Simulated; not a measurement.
The system is Ba2NF.

```
CELL_PARAMETERS angstrom
4.10820 0.00000 0.00000
0.00000 4.10820 0.00000
0.00000 0.00000 5.59876
ATOMIC_POSITIONS crystal
Ba 0.50000 0.50000 0.50000
Ba 0.00000 0.00000 0.00000
F 0.50000 0.50000 0.00000
N 0.00000 0.00000 0.50000
```

The cell comes from a database or a generator and needn't be the stable form of this composition.

Base run:

* Program: an electronic-structure code
* Functional: HSE06 form with a typed share of exact exchange
* Potentials or basis: built-in PAW
* Cutoff: 420 eV (not typed: the program's choice for these potentials)
* k mesh: 4 × 4 × 3
* Occupations: fermi-dirac, width 0.05 eV
* Spin: no spin polarisation

Its results: band gap on the k mesh 0.16 eV, indirect (least direct gap 0.19 eV); pressure -1.6 GPa.

**Question.** The run is repeated on the same cell with these changes: share of exact exchange from 0.2 to 0.15. What comes out?

**Answer.** Band gap on the k mesh none (metal or under the smearing width); pressure -1.4 GPa.

Caveats: some runs use coarse meshes; the PAW data sets come from PBE, with cores solved anew for the run's functional, which leaves a small shift of forces and pressure; the thresholds are loose for stress; odd divisions of the mesh miss points on the zone boundary, where band edges often lie, so the gap on the mesh can be too wide (some runs); spin-orbit coupling is left out, which moves the levels of the heavy elements (some runs).

A k mesh can miss the band edges.

Time and hardware: of two timed runs behind this (inputs of 4 atoms), the shorter needed 35 s of wall time and the longer 37 s, on 2 threads of Intel Xeon at 2.7 GHz. Launch command: `dft run input.yaml --threads 2 --pin off --max-ram 5632MiB --backend cpu --events-out ev --progress --plain --runs-dir out`. The hosts were shared, so the times are rough. The program was a development build.
